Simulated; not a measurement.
**HPbBrO: field gradients at two levels of theory**

Cell: a computed structure from the Materials Project (it need not be an observed phase), taken as it stands.

Space group Pnma (No. 62); a = 7.5047, b = 4.1485, c = 10.1790 Å.

| site | Wyckoff | site symmetry | x | y | z |
| --- | --- | --- | --- | --- | --- |
| H | 4c | .m. | 0.2981 | 0.2500 | 0.6142 |
| Pb | 4c | .m. | 0.1956 | 0.2500 | 0.9158 |
| Br | 4c | .m. | 0.0544 | 0.7500 | 0.6798 |
| O | 4c | .m. | 0.3777 | 0.2500 | 0.5383 |

One atom of each set is listed.

First run. Level of theory: DFT, PBE, plane waves and PAW, scalar-relativistic, 420 eV cutoff, Γ-centred 3×5×2 k-points, Fermi–Dirac smearing 0.02 eV.

| site | V_zz (10²¹ V/m²) | η |
| --- | --- | --- |
| H | 4.12 | 0.01 |
| Pb | 13.83 | 0.59 |
| Br | 4.12 | 0.32 |
| O | 10.03 | 0.04 |

Second run. The same atoms and settings, except that the functional is r2SCAN and the cutoff is 500 eV.

(1) Given the first result, estimate the second.

Answers

(1) 

| site | V_zz | η | change of V_zz |
| --- | --- | --- | --- |
| H | 4.05 | 0.01 | -0.07 |
| Pb | 14.67 | 0.68 | +0.84 |
| Br | 4.29 | 0.30 | +0.17 |
| O | 10.59 | 0.04 | +0.56 |

The largest change of V_zz is on Pb, from 13.83 to 14.67. In per cent, |V_zz| changes by -2 on H, +6 on Pb, +4 on Br, +6 on O (all sites that start above 0.5).

Spin–orbit coupling is left out, which by the program's warning shifts gradients at and beside Pb by some per cent, and by up to a factor of two.
For the second run: The largest force is 0.4 eV/Å, so the atoms aren't at the calculated equilibrium and relaxing them would move these values.

Time and hardware: of two timed runs behind this (inputs of 16 atoms), the shorter took 24 s of wall time and the longer 53 s, on one thread of Arm Neoverse V2. Launch command: `dft run input.yaml --threads 1 --pin off --max-ram 2560MiB --backend cpu --events-out ev --progress --plain --runs-dir out`. The hosts were shared, and the program was a development build.
